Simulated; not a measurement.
Runs of the program on NiPt. It takes space group P4/mmm (No. 123, tetragonal). The conventional cell has a = 2.710 Å, b = 2.710 Å, c = 3.578 Å, α = 90.00°, β = 90.00°, γ = 90.00°. Pt (site symmetry 4/mmm) is surrounded by 8 Ni at 2.62 Å and 4 Pt at 2.71 Å. Ni (site symmetry 4/mmm) has 8 Pt at 2.62 Å and 4 Ni at 2.71 Å as nearest neighbours. The cell comes from a database or a generator and needn't be the stable form of this composition.

```csv
task,level,potentials or basis,spin,U,cell,k mesh,cutoff (eV),pressure (GPa),moment (μB),relaxed volume (Å³/atom)
relaxation of cell and atoms,BLYP,"all-electron LAPW, scalar-relativistic","collinear, ferromagnetic start",-,relaxed,7 × 7 × 6,-,0.0,0.99,(b)
band structure,PBEsol,"all-electron LAPW, scalar-relativistic","collinear, ferromagnetic start",-,as given,8 × 8 × 6,291,(c),1.14,-
relaxation of cell and atoms,PBEsol,"all-electron LAPW, scalar-relativistic","collinear, ferromagnetic start",-,relaxed,7 × 7 × 6,-,0.0,0.97,12.84
density of states,PBEsol+U,"all-electron LAPW, scalar-relativistic","collinear, ferromagnetic start","Ni d U = 2 eV, Pt d U = 2 eV",as given,10 × 10 × 8,291,(a),1.21,-
band structure,PBEsol,"all-electron LAPW, relativistic spinors","non-collinear, ferromagnetic start, SOC",-,as given,8 × 8 × 6,291,-6.0,0.93,-
```

Alike in all rows: smearing fermi-dirac 0.05 eV; basis error allowed 0.001 eV/atom.

Problem. Estimate the missing entries.

Solution. (a) -3.6; (b) 14.19; (c) -5.3.

Caveats: the k mesh is thin for a metal, which can move the energy by tens of meV per atom (some runs); the magnetic state may not be the lowest (some runs); U is the effective U less J, on atomic orbitals that reach past the spheres (some runs); the U is typed as a test and isn't derived for this compound (some runs).

Not every run made on this cell is shown here.

Timing: 5 timed runs behind this (inputs of 2 atoms) took 42 s to 6.5 min of wall time each (median 86 s), on 2 threads of Arm Neoverse V1 or Arm Neoverse V2. Of these: PBEsol band structure, 42 s; BLYP cell relaxation, 85 s; PBEsol cell relaxation, 1.7 min; PBEsol band structure with spin-orbit coupling, 6.5 min. Launch command: `dft run input.yaml --threads 2 --pin off --max-ram 6144MiB --backend cpu --events-out ev --progress --plain --runs-dir out`. This isn't a like-for-like benchmark. The hosts were shared with other jobs. The program was a development build.
